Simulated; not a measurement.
The system is MnAu.

```
Au Mn
1.0
     3.20776    0.00000    0.00000
     0.00000    3.20776    0.00000
     0.00000    0.00000    3.20776
Au Mn
1 1
Cartesian
  0.0000 0.0000 0.0000
  1.6039 1.6039 1.6039
```

The cell comes from a database or a generator and needn't be the stable form of this composition.

Base run:

```yaml
Program: an electronic-structure code
Functional: RPBE
Potentials_or_basis: all-electron LAPW, scalar-relativistic
Cutoff: 252 eV (chosen from the basis error)
Basis_error_allowed: 0.001 eV/atom
k_mesh: 8 × 8 × 8
Occupations: gaussian, width 0.05 eV
Spin: collinear spin, ferromagnetic start
Starting_moments: "[0.0, 4.0] μB"
```

Its results: band gap on the k mesh none (metal or under the smearing width); pressure 4.9 GPa; net moment 4.10 μB per cell; site moments Au +0.06; Mn +4.00 μB.

The run is repeated on the same cell with these changes: functional from RPBE to PBE; occupations from gaussian, width 0.05 eV to gaussian, width 0.02 eV. What comes out?

Band gap on the k mesh none (metal or under the smearing width); pressure 0.6 GPa; net moment 4.05 μB per cell; site moments Au +0.05; Mn +3.95 μB.

Wall time of the runs with 2 atoms in the input: RPBE single point, 54 s; PBE single point, 57 s. They ran on 2 threads of Intel Xeon at 2.5 GHz (Skylake/Cascade Lake). Each time covers all that its run computed. The hosts were shared, so the times are rough. The program was a development build.
